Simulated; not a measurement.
## An input for ZrBr

System: ZrBr, an experimental structure (space group R-3m); the cell holds 4 atoms. Sizeable forces remain on the atoms, so the positions aren't those of the computed minimum. Source: COD entry 4343762; it may be a high-temperature, high-pressure or metastable form.

Method: DFT, PBE, PAW, plane waves, scalar-relativistic in a development build ahead of 0.2.0.

```yaml
crystal:
  lattice:
    - [1.75155139, 1.01125866, 9.357]
    - [-1.75155139, 1.01125866, 9.357]
    - [0.0, -2.02251733, 9.357]
  atoms:
    - { symbol: Zr, position: [0.2092, 0.2092, 0.2092] }
    - { symbol: Zr, position: [0.7908, 0.7908, 0.7908] }
    - { symbol: Br, position: [0.3917, 0.3917, 0.3917] }
    - { symbol: Br, position: [0.6083, 0.6083, 0.6083] }
hamiltonian:
  xc: pbe
  pseudopotentials: { kind: paw }
basis:
  ecutwfc: 420
kpoints:
  mp_grid: { grid: [6, 6, 6] }
scf:
  occupations: { method: fermi_dirac, width: 0.05 }
  lower_state_search: "off"
  algorithm: density_mixing
  max_iter: 70
  mixing: { algorithm: broyden, ndim: 8, beta: 3.0 }
output:
  forces: true
  stress: true
```

Command:
```sh
dft run input.yaml --threads 2 --pin off --max-ram 5120MiB --backend cpu --events-out ev --progress --plain --runs-dir out
```

Machine: 2 threads of Arm Neoverse V2, on a shared host.

Question: Does the program run this input?

Answer: No, it refuses it: invalid value for `scf.mixing.beta`: must be finite and in (0, 1]; got 3

Question: What has to change?

Answer: The setting at fault is “Broyden, β 3.0, history 8”: with the default settings (MSR1 mixing, preconditioner LDOS) the same cell converges in 6 iterations, with no gap on the k-mesh. Changes that cure it: β lowered to 0.75 (6 iterations).
